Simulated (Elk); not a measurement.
## Deep levels in TiZn

```yaml
crystal:
  lattice:
    - [3.12375, 0.00000, 0.00000]
    - [0.00000, 3.12375, 0.00000]
    - [0.00000, 0.00000, 3.12375]
  atoms:
    - { symbol: Ti, position: [0.50000, 0.50000, 0.50000] }
    - { symbol: Zn, position: [0.00000, 0.00000, 0.00000] }
```

Atoms are numbered in the order listed.

Conventional cell: a = 3.124 Å, b = 3.124 Å, c = 3.124 Å, α = 90.00°, β = 90.00°, γ = 90.00°. Ti (atom 1) is surrounded by 8 Zn at 2.71 Å. Zn (atom 2) has 8 Ti at 2.71 Å as nearest neighbours.

The cell is the one relaxed in the Materials Project (mp-1014230), not relaxed further here; entries there can be hypothetical.

Level of theory: DFT, PBE, all-electron APW+lo, Dirac cores, scalar-relativistic bands in Elk 11.2.3 with local patches.

Sampling and basis: a Γ-centred 11×11×11 k mesh, Fermi–Dirac smearing of 0.0816 eV, R·Kmax = 8 on the mean sphere radius, lmax = 10, no spin polarisation; no run of a second program bears this one out, and levels, gaps and moments can depend on Elk's basis and start.

Levels are Kohn–Sham eigenvalues in eV below the Fermi level. Cores are solved by the Dirac equation on point nuclei, without Breit or QED terms; the bands are scalar-relativistic. These are initial-state values: measured binding energies are usually larger (except deep s levels of the heaviest atoms), while splittings and shifts carry over better.

Ti1 (sphere radius 2.35 bohr, 20.21 e inside): 1s 4862.4, 2s 531.26, 2p1/2 442.43, 2p3/2 436.66
Zn2 (sphere radius 2.35 bohr, 29.02 e inside): 1s 9520.2, 2s 1154.95, 2p1/2 1016.71, 2p3/2 992.84, 3s 126.03

Task: What are the spin–orbit splittings of the core shells of Zn2?

Result: 2p 23.9 eV.

Cost: the Elk run behind this (2 atoms in its input) took 77 s of wall time on one thread of Arm Neoverse N1. Launch command: `OMP_NUM_THREADS=1 elk`. The host was shared with other jobs.
